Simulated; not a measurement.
**Compressing LiCu2P2: a fit and a missing row**

LiCu2P2, I4/mmm, a = 3.839 Å, c = 9.431 Å. The structure is a COD entry; whether it is the stable form wasn't checked. The program: PBEsol, PAW, 420 eV, Γ-centred 14×14×14 mesh on 5 atoms, Gaussian smearing 0.10 eV; no spin polarisation. Shape and atoms are relaxed at each volume; pressure is positive in compression.

```tsv
V (Å³/atom)	P (GPa)
12.232	?
12.649	11.81
13.065	7.21
13.482	3.31
13.899	0.00
14.316	-2.79
14.733	-5.16
15.289	-7.77
```

Q: Take V0 = 13.899 Å³/atom, fit the third-order Birch–Murnaghan form to the other rows, and predict the missing pressure.

A: With the Eulerian strain f = ½[(V0/V)^(2/3) − 1] and y = P/[3f(1 + 2f)^(5/2)], the form is the line y = B0 + 1.5 B0 (B0′ − 4) f. Rows (f, y): 0.03242, 103.8; 0.02106, 102.9; 0.01026, 102.2; -0.00976, 100.1; -0.01905, 99.5; -0.03078, 98.6. Means f = 0.0006917, y = 101.18; Σ(Δf)² = 0.003003, ΣΔfΔy = 0.2536; the slope is their ratio. y = 101.1 + 84.45 f GPa, so B0 = 101.1 GPa and B0′ = 4 + 2 × (84.45)/(3 × 101.1) = 4.56. At V = 12.232, f = 0.04445, y = 104.85 and P = 17.30 GPa. The run gave 17.22 GPa, so the fit is 0.08 GPa too high, a small miss on the scale of the series.

Wall time of the runs with 5 atoms in the input, where recorded: PBEsol fixed-volume relaxation (7 runs), 1.7 to 3.4 min each; PBEsol cell relaxation, 3.7 min. They ran on one thread of Arm Neoverse V1. The times give a sense of scale, and aren't a controlled comparison. The hosts were shared, and the program was a development build.
